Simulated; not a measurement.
# Ti2C (R-3m): a series of runs

One crystal, Ti2C, is run at these levels: r2SCAN; tasks: band structure, single point, equation of state.

Program: an electronic-structure code. These are calculated values, not measurements. Logs are shortened: lines on timing, memory, paths and dates and some standing lists are left out, and cuts for length are marked.

## Step 1: Starting point

It takes space group R-3m (No. 166, trigonal). Conventional cell: a = 3.081 Å, b = 3.081 Å, c = 14.441 Å, α = 90.00°, β = 90.00°, γ = 120.00°. Around Ti (site symmetry 3m) lie 3 C at 2.11 Å. Around C (site symmetry -3m) lie 6 Ti at 2.11 Å.

The cell comes from a database or a generator and needn't be the stable form of this composition.

## Step 2: Band structure, r2SCAN

input.yaml

```yaml
crystal:
  lattice:
    - [1.540698181, 0.8895225095, 4.8137698526]
    - [-1.540698181, 0.8895225095, 4.8137698526]
    - [0.0, -1.7790450191, 4.8137698526]
  atoms:
    - { symbol: Ti, position: [0.75450217, 0.75450217, 0.75450217] }
    - { symbol: Ti, position: [0.24549783, 0.24549783, 0.24549783] }
    - { symbol: C, position: [0.5, 0.5, 0.5] }
hamiltonian:
  xc: r2scan
  pseudopotentials: { kind: paw }
kpoints:
  mp_grid: { grid: [10, 10, 10] }
  band_path:
    path:
      - [[0.0, 0.0, 0.0], [0.5, 0.0, 0.0], [0.5, 0.1894308451, -0.1894308451]]
      - [[0.8105691549, 0.5, 0.1894308451], [0.5, 0.5, 0.5], [0.0, 0.0, 0.0], [0.3447154225, 0.0, -0.3447154225]]
      - [[0.6552845775, 0.3447154225, 0.0], [0.5, 0.5, 0.0], [0.6552845775, 0.6552845775, 0.1894308451], [0.5, 0.5, 0.5]]
      - [[0.5, 0.0, 0.0], [0.8105691549, 0.3447154225, 0.3447154225]]
    npoints: 14
scf:
  occupations: { method: fermi_dirac, width: 0.05 }
  n_extra_bands: 7
output:
  forces: true
  stress: true
  eigenvalues: true
  fatbands: false
```

Potentials or basis: built-in PAW.

On the command line:

```bash
$ dft run input.yaml --threads 2 --pin off --max-ram 5632MiB --backend cpu --events-out ev --progress --plain --runs-dir out
```

The log of the run:

```text
Warning: RAYON_NUM_THREADS=2 ignored (pool sized by the plan → 2); use --threads N
basis.fft_grid_basis auto: the FFT boxes are laid along the combinations [[1, 0, -1], [0, 1, -1], [0, 0, 1]] of the cell's own vectors, 3.081, 3.081 and 5.132 Å long. The dense box has 24×24×40 points. Along the cell's own vectors, as sized, it would have 40×40×40, 2.78 times as many. Of the 12 symmetry operations that the crystal satisfies within crystal.symmetry.tolerance (time reversal apart; of a slab, those that keep its plane) the dense box along the cell's own vectors carries 12, and the one as laid loses 8 of those. basis.fft_grid_basis: typed keeps the cell's own vectors: state it where this run's energies or levels are differenced outside the engine with another run's, or held beside a run that keeps those vectors.
scf.n_extra_bands = 7 over 14 filled bands (N_el = 28.0): the run solves 21 bands
Engine: dft, aarch64-unknown-linux-gnu
Pseudopotentials: kind: paw
Pseudopotential: Ti, paw, valence charge 12, recommended cutoff 500 eV (meta_gga), Ti.paw
Pseudopotential: C, paw, valence charge 4, recommended cutoff 500 eV (meta_gga), C.paw
Functional definition: r2SCAN
  parameter k0 = 0.174
  parameter k1 = 0.065
  parameter a1 = 4.9479
  exchange = r2scan_x(k0 = k0, k1 = k1, a1 = a1)
  correlation = r2scan_c
Crystal: 3 atoms, lattice volume = 39.583 Å³
Basis set: ecut = 500 eV, 1013 PW (Γ), FFT grids on a1−a3, a2−a3, a3, exchange–correlation on 96×96×160 points (64 copies of the dense FFT grid, shifted against one another)
Bands: 21, of which v1, the nominal top of the filled ones, is band 14 counted from 1 (13 counted from 0)
Symmetry: 12 space group operations
Space group: R-3m (ITA 166), of the structure as read, at distance tolerance 3.4e-5 Å
k-points: 116 of 1000
Non-local potential: Ti, projectors of the file, l = 0: 3, l = 1: 2, l = 2: 3, l = 3: 1
Non-local potential: C, projectors of the file, l = 0: 2, l = 1: 2, l = 2: 1
PAW form: soft (Blöchl's): semilocal exchange-correlation on the pseudo side does not see the compensation charge
PAW frozen core: Ti, regenerated for the run's functional (the file was generated under x = pbe(κ = 0.804, μ = 0.2195149727645171), c = pbe(β = 0.06672455060314922))
PAW frozen core: C, regenerated for the run's functional (the file was generated under x = pbe(κ = 0.804, μ = 0.2195149727645171), c = pbe(β = 0.06672455060314922))
PAW one-centre angular grid: Ti, 590 points (default); XC on 160 Gauss nodes
PAW one-centre angular grid: C, 302 points (default); XC on 239 of its mesh's 2573 points in the sphere
Initial density: superposition of atomic densities (neutral atoms: chi_scale 0, normalization atom), corrected by the library's trained network
Initial wavefunctions: pseudopotential atomic-orbital guess
Functional: x = r2scan, c = r2scan; τ floored in thin density (d = 2e-4 eV/Å³)
SCF iter   1: F=—  HF=-5262.600328 eV  |F-HF|=—  |Δ(HF+E_count)|=         —  Δρ=1.73e-2  dr2=1.38e-1  dr2_τ=1.70e-1  ethr=1.77e-3  ⟨swp⟩=4.5  Hψ=9314  notcnv=0
preconditioner: auto → Kerker (q_TF=auto, 2.575 Å⁻¹)  [metal: Δε(μ)=0.031 eV  Ē_g=6.903 eV  σ=0.050 eV  W_gap=0.15  n_scr=14 (ndim 8)  ℏωp=20.4 eV  f_vac=0.000  D(μ)=2.09/eV (n_scr^D=22)]
SCF iter   2: F=—  HF=-5262.641734 eV  |F-HF|=—  |Δ(HF+E_count)|=   4.14e-2  Δρ=5.46e-3  dr2=1.19e-2  dr2_τ=2.02e-3  ethr=4.94e-4  ⟨swp⟩=2.0  Hψ=4767  notcnv=0  defer=123
SCF iter   3: F=—  HF=-5262.642119 eV  |F-HF|=—  |Δ(HF+E_count)|=   3.85e-4  Δρ=2.76e-3  dr2=2.32e-3  dr2_τ=1.57e-4  ethr=4.25e-5  ⟨swp⟩=2.0  Hψ=3301  notcnv=0  defer=123
SCF iter   4: F=—  HF=-5262.642841 eV  |F-HF|=—  |Δ(HF+E_count)|=   7.22e-4  Δρ=5.72e-4  dr2=2.49e-4  dr2_τ=1.99e-5  ethr=8.28e-6  ⟨swp⟩=2.0  Hψ=3630  notcnv=0  defer=123
SCF iter   5: F=—  HF=-5262.642839 eV  |F-HF|=—  |Δ(HF+E_count)|=   2.06e-6  Δρ=1.65e-4  dr2=1.26e-5  dr2_τ=5.39e-7  ethr=8.89e-7  ⟨swp⟩=2.0  Hψ=2961  notcnv=0  defer=123
SCF iter   6: F=—  HF=-5262.642843 eV  |F-HF|=—  |Δ(HF+E_count)|=   4.66e-6  Δρ=4.59e-5  dr2=6.08e-7  dr2_τ=3.01e-8  ethr=4.50e-8  ⟨swp⟩=2.0  Hψ=3007  notcnv=0  defer=123
SCF iter   7: F=-5262.642844 eV  HF=-5262.642844 eV  |F-HF|=6.40e-9  |Δ(HF+E_count)|=   5.08e-7  Δρ=1.17e-5  dr2=5.76e-8  dr2_τ=2.19e-9  ethr=3.57e-10  ⟨swp⟩=8.2  Hψ=9794  notcnv=0
SCF 1 converged in 7 iterations: F = -5262.642844 eV  dr2 = 5.76e-8
NSCF: frozen V_eff on 130 k-points
SCF converged after 7 iterations
Free energy (F): -5262.642844 eV
Harris-Foulkes:  -5262.642844 eV  (|F-HF|=6.40e-9)
Internal energy: -5262.625211 eV  (E = F + TS)
E sigma→0 (E₀):  -5262.634027 eV
Entropy (-TS):   -0.017633 eV (-5.878 meV/atom)
Fermi energy:    13.397779 eV
--- Per-component energies (eV) ---
  E_band       = -322.763561
  E_kinetic    = 635.408210
  E_local      = -1762.388705  (includes V_loc(G=0)·N_el)
  E_nonlocal   = 38.269691
  E_hartree    = 721.137246
  E_xc         = -235.026404
  E_vxc        = -333.431687  (∫ρ·V_xc dr)
  E_paw        = -2212.853145  (= ΣΔE_a)
  E_vpaw       = -364.598865  (= ΣTr[D̂ρ^β])
  E_aug_tail   = 0.000174  (compensation charges beyond the density's cutoff)
  E_vtau       = 21.708822  (kinetic-family band-sum trace: ∫τ·v_τ [+ j·A + Jᵃ·Aᵃ] dr)
  E_ewald      = -2446.640590
  E_core_change = -0.531688  (= ΣΔE_core)
  E_smearing   = -0.017633  (= −TS)
  E_closure    = -0.000000  (closes the sum)
  Σ components = -5262.642844   (vs F -5262.642844, Δ=0.00e0)
--- Forces (eV/Å), atoms counted from 1 ---
  atom   1  Ti     0.00000000    -0.00000000     0.07106720
  atom   2  Ti     0.00000000     0.00000000    -0.07106720
  atom   3  C      0.00000000     0.00000000     0.00000000
  max |Σ_I F_I| component: 3.70e-17 eV/Å
--- Stress (GPa, compression-positive) ---
       -0.573115       0.000000       0.000000
        0.000000      -0.573115      -0.000000
        0.000000      -0.000000      -0.199688
  P = ⅓ Tr σ = -0.4486 GPa (-4.486 kbar)
--- Band table (eV; the first three rows and the last of 116) ---
  k-point 0: bands = ["-45.8174", "-45.7137", "-21.3403", "-20.8161", "-20.8161", "-20.7588", "-20.7401", "-20.7401", "1.1022", "8.2351", "10.6118", "10.6118", "10.9711", "13.9475", "13.9475", "14.5169", "15.3903", "15.3903", "16.5171", "16.5171", "17.6328"]
  k-point 1: bands = ["-45.8106", "-45.7119", "-21.3226", "-20.8505", "-20.8240", "-20.7742", "-20.7652", "-20.7474", "1.2434", "8.4186", "10.0136", "10.6439", "11.4354", "13.7684", "14.0544", "14.5838", "15.0247", "15.4225", "16.4933", "16.5716", "17.8148"]
  k-point 2: bands = ["-45.7922", "-45.7078", "-21.2738", "-20.9379", "-20.8603", "-20.8447", "-20.7889", "-20.7666", "1.6139", "8.9096", "9.3597", "10.7027", "11.6685", "13.3058", "14.3349", "14.3517", "14.8628", "15.6025", "16.4156", "16.7653", "18.2443"]
  k-point 115: bands = ["-45.7886", "-45.7429", "-21.1596", "-20.9496", "-20.7921", "-20.7921", "-20.7644", "-20.7644", "1.3650", "7.3101", "10.7657", "10.7657", "12.3578", "13.5808", "14.3256", "14.3256", "15.2091", "15.2091", "15.5816", "15.5816", "18.0609"]
```

Wall time 7.7 s (2 threads of Arm Neoverse V1, shared host); peak memory 0.48 GiB.

What came out:

| Property | Result |
| --- | --- |
| Free energy | -5262.6428 eV |
| Pressure | -0.4 GPa |
| Largest force | 0.071 eV/Å |
| Band gap on the k mesh | none (metal or under the smearing width) |

Forces in eV/Å, atoms in the order of the input:
```
Ti   0.000  0.000  0.071
Ti   0.000  0.000 -0.071
C    0.000  0.000  0.000
```

Levels at the corners of the path, in eV from the Fermi level:
```tsv
point	band 12	band 13	band 14	band 15	band 16	band 17
Γ	-2.79	-2.43	0.55	0.55	1.12	1.99
L	-2.70	-1.33	-1.15	0.09	1.88	2.80
B1	-3.10	-1.11	-0.61	0.49	1.29	2.44
B	-3.10	-1.11	-0.61	0.49	1.29	2.44
Z	-2.63	-1.04	0.18	0.93	0.93	1.81
Γ	-2.79	-2.43	0.55	0.55	1.12	1.99
X	-3.09	-1.13	-0.59	0.51	1.18	2.46
Q	-3.09	-1.13	-0.59	0.51	1.18	2.46
F	-2.86	-1.70	-1.10	0.84	2.58	2.93
P1	-2.82	-1.59	-1.18	0.54	2.51	2.86
Z	-2.63	-1.04	0.18	0.93	0.93	1.81
L	-2.70	-1.33	-1.15	0.09	1.88	2.80
P	-2.82	-1.59	-1.18	0.54	2.51	2.86
```

Caveat: the PAW data sets come from PBE, with cores solved anew for the run's functional, which leaves a small shift of forces and pressure.

(Part 1 of 2 ends here.)
